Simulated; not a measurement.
Input file:

```yaml
crystal:
  lattice:
    - [3.967, 0.0, 0.0]
    - [0.0, 3.967, 0.0]
    - [0.0, 0.0, 3.967]
  atoms:
    - { symbol: Sn, position: [0.0, 0.0, 0.0] }
    - { symbol: Pd, position: [0.5, 0.5, 0.0] }
    - { symbol: Pd, position: [0.0, 0.5, 0.5] }
    - { symbol: Pd, position: [0.5, 0.0, 0.5] }
basis:
  ecutwfc: 420
kpoints:
  mp_grid: { grid: [4, 4, 4] }
hamiltonian:
  xc: pbe
scf:
  occupations: { method: gaussian, width: 0.1 }
output:
  forces: true
  stress: true
  eigenvalues: true
```

Run as
```bash
dft run input.yaml --threads 1 --pin off --max-ram 2560MiB --backend cpu --events-out ev --progress --plain --runs-dir out
```

Level of theory: DFT PBE, scalar-relativistic, plane waves, PAW.

Abridged output:

```
Pseudopotentials: kind: paw
Pseudopotential: Sn, paw, valence charge 14, recommended cutoff 420 eV (normal)
Pseudopotential: Pd, paw, valence charge 18, recommended cutoff 420 eV (normal)
Functional definition: PBE
Crystal: 4 atoms, lattice volume = 62.429 Å³
Basis set: ecut = 420 eV, 1213 PW (Γ), exchange–correlation on 54×54×54 points (8 copies of the dense FFT grid, shifted against one another)
Bands: 41, of which v1, the nominal top of the filled ones, is band 34 counted from 1 (33 counted from 0)
Symmetry: 48 space group operations
Space group: Pm-3m (ITA 221), of the structure as read, at distance tolerance 4.0e-5 Å
k-points: 10 of 64
Initial density: superposition of atomic densities (neutral atoms: chi_scale 0, normalization atom), corrected by the library's trained network
Initial wavefunctions: pseudopotential atomic-orbital guess
Functional: x = pbe(κ = 0.804, μ = 0.21951497), c = pbe(β = 0.06672455)
SCF iter   1: F=—  HF=-26944.660217 eV  |F-HF|=—  |Δ(HF+E_count)|=         —  Δρ=4.08e-3  dr2=5.25e-3  ethr=1.77e-3  ⟨swp⟩=6.7  Hψ=1641  notcnv=0
SCF iter   2: F=—  HF=-26944.660149 eV  |F-HF|=—  |Δ(HF+E_count)|=   6.86e-5  Δρ=2.07e-3  dr2=1.54e-3  ethr=7.72e-6  ⟨swp⟩=2.1  Hψ=664  notcnv=0
SCF iter   3: F=—  HF=-26944.660011 eV  |F-HF|=—  |Δ(HF+E_count)|=   1.38e-4  Δρ=3.27e-4  dr2=8.11e-5  ethr=2.26e-6  ⟨swp⟩=2.1  Hψ=547  notcnv=0
automatic band count: iteration 3 solves 40 bands in place of 41: the levels show a gap, and the empty bands left out lie too high to hold charge; the band table lists the bands solved (type scf.n_extra_bands for more)
SCF iter   4: F=—  HF=-26944.660011 eV  |F-HF|=—  |Δ(HF+E_count)|=   1.07e-7  Δρ=7.77e-5  dr2=4.31e-6  ethr=1.19e-7  ⟨swp⟩=2.0  Hψ=554  notcnv=0
SCF iter   5: F=-26944.660011 eV  HF=-26944.660011 eV  |F-HF|=1.36e-8  |Δ(HF+E_count)|=   2.15e-7  Δρ=1.58e-5  dr2=9.95e-8  ethr=6.33e-9  ⟨swp⟩=2.2  Hψ=566  notcnv=0
SCF iter   6: F=-26944.660011 eV  HF=-26944.660011 eV  |F-HF|=8.73e-10  |Δ(HF+E_count)|=   2.92e-8  Δρ=3.63e-6  dr2=6.87e-9  ethr=1.46e-10  ⟨swp⟩=5.2  Hψ=1562  notcnv=0
SCF 1 converged in 6 iterations: F = -26944.660011 eV  dr2 = 6.87e-9
SCF converged after 6 iterations
Free energy (F): -26944.660011 eV
Harris-Foulkes:  -26944.660011 eV  (|F-HF|=8.73e-10)
Internal energy: -26944.649693 eV  (E = F + TS)
E sigma→0 (E₀):  -26944.654852 eV
Entropy (-TS):   -0.010318 eV (-2.579 meV/atom)
Fermi energy:    19.284157 eV
--- Per-component energies (eV) ---
  E_band       = -415.228979
  E_kinetic    = 1736.089302
  E_local      = -6013.323170  (includes V_loc(G=0)·N_el)
  E_nonlocal   = 620.264973
  E_hartree    = 2664.086418
  E_xc         = -891.243388
  E_vxc        = -734.987436  (∫ρ·V_xc dr)
  E_paw        = -15392.111971  (= ΣΔE_a)
  E_vpaw       = -1351.448879  (= ΣTr[D̂ρ^β])
  E_aug_tail   = 0.000637  (compensation charges beyond the density's cutoff)
  E_ewald      = -9668.412493
  E_smearing   = -0.010318  (= −TS)
--- Forces (eV/Å), atoms counted from 1 ---
  atom   1  Sn     0.00000000     0.00000000     0.00000000
  atom   2  Pd     0.00000000     0.00000000     0.00000000
  atom   3  Pd     0.00000000     0.00000000     0.00000000
  atom   4  Pd     0.00000000     0.00000000     0.00000000
--- Stress (GPa, compression-positive) ---
        9.212815       0.000000       0.000000
        0.000000       9.212815       0.000000
        0.000000       0.000000       9.212815
  P = ⅓ Tr σ = 9.2128 GPa (92.128 kbar)
--- Band table (eV; the first three rows and the last of 10) ---
  k-point 0: bands = ["-64.9596", "-64.9171", "-64.9171", "-30.8057", "-30.8057", "-30.8057", "-30.7141", "-30.7141", "-30.7141", "-30.5196", "-30.5196", "-30.5196", "-2.1176", "-2.1176", "-2.0988", "-2.0988", "-2.0988", "8.8552", "13.8250", "14.7452", "14.7452", "14.7849", "14.7849", "14.7849", "17.1054", "17.1054", "17.1054", "18.2202", "18.2202", "18.7249", "19.0832", "19.0832", "19.0832", "19.2062", "19.2062", "19.2062", "23.5349", "26.8375", "26.8375", "28.5176"]
  k-point 1: bands = ["-64.9542", "-64.9225", "-64.9171", "-30.7894", "-30.7894", "-30.7824", "-30.7198", "-30.7198", "-30.7155", "-30.5462", "-30.5306", "-30.5306", "-2.1114", "-2.0976", "-2.0962", "-2.0932", "-2.0932", "9.4556", "14.0468", "14.3601", "14.8888", "14.8888", "14.9222", "15.2068", "16.5487", "16.5487", "16.8893", "17.1698", "18.0563", "18.0563", "18.0627", "18.1361", "18.3588", "19.2073", "21.2229", "21.2229", "24.0153", "26.7783", "27.4345", "27.6816"]
  k-point 2: bands = ["-64.9454", "-64.9313", "-64.9171", "-30.7662", "-30.7662", "-30.7523", "-30.7317", "-30.7317", "-30.7168", "-30.5796", "-30.5424", "-30.5424", "-2.1052", "-2.0964", "-2.0877", "-2.0877", "-2.0747", "10.4881", "12.7891", "14.8618", "14.9248", "14.9248", "15.0941", "15.9395", "16.4952", "16.4952", "16.5793", "16.6400", "17.2883", "17.2883", "17.3904", "17.4808", "18.2798", "19.2084", "23.4299", "23.4299", "23.4624", "25.4942", "25.4942", "26.6975"]
  k-point 9: bands = ["-64.9311", "-64.9311", "-64.9311", "-30.8322", "-30.8322", "-30.8322", "-30.7714", "-30.6347", "-30.6347", "-30.6347", "-30.4819", "-30.4819", "-2.1130", "-2.1130", "-2.1130", "-2.0571", "-2.0571", "10.7601", "14.6305", "14.6305", "14.6305", "16.1025", "16.1025", "16.1025", "16.7223", "16.7223", "16.7223", "17.2625", "17.2625", "17.2625", "17.4847", "17.4847", "18.8498", "18.8498", "18.8498", "19.9278", "20.2251", "24.1929", "24.1929", "24.1929"]
```

Self-consistency was reached.

It took 1.3 s on 1 thread of Arm Neoverse V2, with other jobs on the host, peak memory 0.3 GiB.

The k mesh is coarse.